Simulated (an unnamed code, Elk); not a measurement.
## Where the states of MgS lie

```cif
data_structure
_symmetry_space_group_name_H-M 'Fm-3m'
_symmetry_Int_Tables_number 225
_cell_length_a 5.2033
_cell_length_b 5.2033
_cell_length_c 5.2033
_cell_angle_alpha 90.000
_cell_angle_beta 90.000
_cell_angle_gamma 90.000
_cell_volume 140.88
loop_
_atom_site_label
_atom_site_type_symbol
_atom_site_symmetry_multiplicity
_atom_site_Wyckoff_symbol
_atom_site_fract_x
_atom_site_fract_y
_atom_site_fract_z
_atom_site_occupancy
Mg1 Mg 4 a 0.00000 0.00000 0.00000 1
S1 S 4 b 0.50000 0.00000 0.00000 1
```

The runs use the primitive cell with vectors (0.000, 2.602, 2.602), (2.602, 0.000, 2.602), (2.602, 2.602, 0.000) Å, to which the k mesh refers.

The cell is COD entry 9008672, as deposited and not checked against the literature; nothing was relaxed.

Computed with DFT, PBE, all-electron APW+lo, Dirac cores, scalar-relativistic bands in Elk 11.2.3 with local patches.

Sampling and basis: a Γ-centred 8×8×8 k mesh, Fermi–Dirac smearing of 0.0272 eV, R·Kmax = 8 on the mean sphere radius, lmax = 10, no spin polarisation; local orbitals for empty d or f shells were added to the species files; the unnamed code's LAPW agrees with Elk's plain run of this crystal within 0.15 eV in the gap (where the two part, Elk's levels and gaps are left out).

States per eV and cell, averaged over 0.4 eV, from -4.8 to 5.8 eV, with energies (bin centres) from the valence-band top; empty bins are left out. The partial columns, the largest 4 alone, are parts inside the muffin-tin spheres by angular momentum, or the part between the spheres (interstitial), summed over atoms of an element.

| E (eV) | total | interstitial | S p | Mg s | Mg p |
| --- | --- | --- | --- | --- | --- |
| -4.7 | 0.13 | 0.06 | 0.05 | 0.01 | 0.00 |
| -4.3 | 0.66 | 0.32 | 0.26 | 0.06 | 0.01 |
| -4.0 | 1.91 | 0.92 | 0.77 | 0.12 | 0.06 |
| -3.6 | 1.35 | 0.63 | 0.55 | 0.08 | 0.04 |
| -3.2 | 0.55 | 0.24 | 0.24 | 0.03 | 0.01 |
| -2.8 | 0.90 | 0.40 | 0.41 | 0.03 | 0.04 |
| -2.4 | 1.09 | 0.46 | 0.52 | 0.02 | 0.05 |
| -2.0 | 1.29 | 0.52 | 0.66 | 0.02 | 0.05 |
| -1.6 | 1.85 | 0.71 | 1.01 | 0.03 | 0.07 |
| -1.3 | 2.12 | 0.76 | 1.22 | 0.02 | 0.06 |
| -0.9 | 2.06 | 0.69 | 1.27 | 0.01 | 0.04 |
| -0.5 | 1.31 | 0.41 | 0.85 | 0.00 | 0.02 |
| -0.1 | 0.34 | 0.10 | 0.22 | 0.00 | 0.01 |
| 0.3 | 0.01 | 0.00 | 0.00 | 0.00 | 0.00 |
| 3.0 | 0.02 | 0.01 | 0.00 | 0.01 | 0.00 |
| 3.4 | 0.12 | 0.06 | 0.00 | 0.04 | 0.00 |
| 3.8 | 0.24 | 0.11 | 0.01 | 0.07 | 0.01 |
| 4.1 | 0.37 | 0.18 | 0.02 | 0.10 | 0.02 |
| 4.5 | 0.66 | 0.33 | 0.05 | 0.14 | 0.03 |
| 4.9 | 1.40 | 0.74 | 0.10 | 0.22 | 0.08 |
| 5.3 | 1.95 | 1.07 | 0.15 | 0.24 | 0.13 |
| 5.7 | 1.03 | 0.59 | 0.08 | 0.10 | 0.06 |

Which of the resolved shells contributes most in the top eV of the valence band?

S p, with 63 % of all states there; Mg p follows with 2 %.

Wall time with 2 atoms in the input: unnamed code, 5.9 s on one thread (processor not recorded). Time covers all that its run computed. Some hosts were shared with other jobs. The unnamed code was a development build.
